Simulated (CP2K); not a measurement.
Crystal: SiO2.

```
Si O
1.0
     5.06339    0.00000    0.00000
     0.21527    5.05881    0.00000
    -2.63933   -2.52940    3.50342
Si O
2 4
Direct
  0.75000 0.25000 0.50000
  0.00000 0.00000 0.00000
  0.87500 0.02821 0.65321
  0.77821 0.12500 0.15321
  0.97179 0.62500 0.84679
  0.37500 0.22179 0.34679
```

The cell comes from a database or a generator and needn't be the stable form of this composition.

Base run:

```yaml
Program: CP2K 2026.2
Functional: HLE16
Potentials_or_basis: POTENTIAL_UZH Si GTH-PBE-q4, O GTH-PBE-q6; DZVP-MOLOPT-PBE-GTH basis
Density_cutoff: 11565 eV
k_mesh: 8 × 8 × 8
Occupations: fermi-dirac, width 0.05 eV
Spin: no spin polarisation
```

Its results: band gap on the k mesh 7.92 eV, direct; pressure -18.7 GPa; largest force 1.503 eV/Å.

Task: After a change of settings the same cell gave: band gap on the k mesh 6.59 eV, direct; pressure 4.1 GPa; largest force 0.323 eV/Å. Which change was it?
A. functional from HLE16 to RPBE
B. functional from HLE16 to BLYP
C. functional from HLE16 to PBEsol
D. functional from HLE16 to LDA

Result: C.

Caveats: the potentials were made for another functional, which shifts forces and pressure; the basis of atomic orbitals isn't converged, which shifts pressures, moduli and gaps; the potentials were made for a functional far from this one (some runs).

Cost: 7 timed runs behind this (inputs of 6 atoms) took 23 to 49 s of wall time each (median 27 s), on 2 MPI ranks of Arm Neoverse V2. Among them: LDA single point, 23 s; BLYP single point, 24 s; PBE single point, 24 s; PBEsol single point, 27 s; RPBE single point, 27 s; HLE16 single point, 28 s. The times give a sense of scale, and aren't a controlled comparison. The hosts were shared with other jobs, which can slow a run.
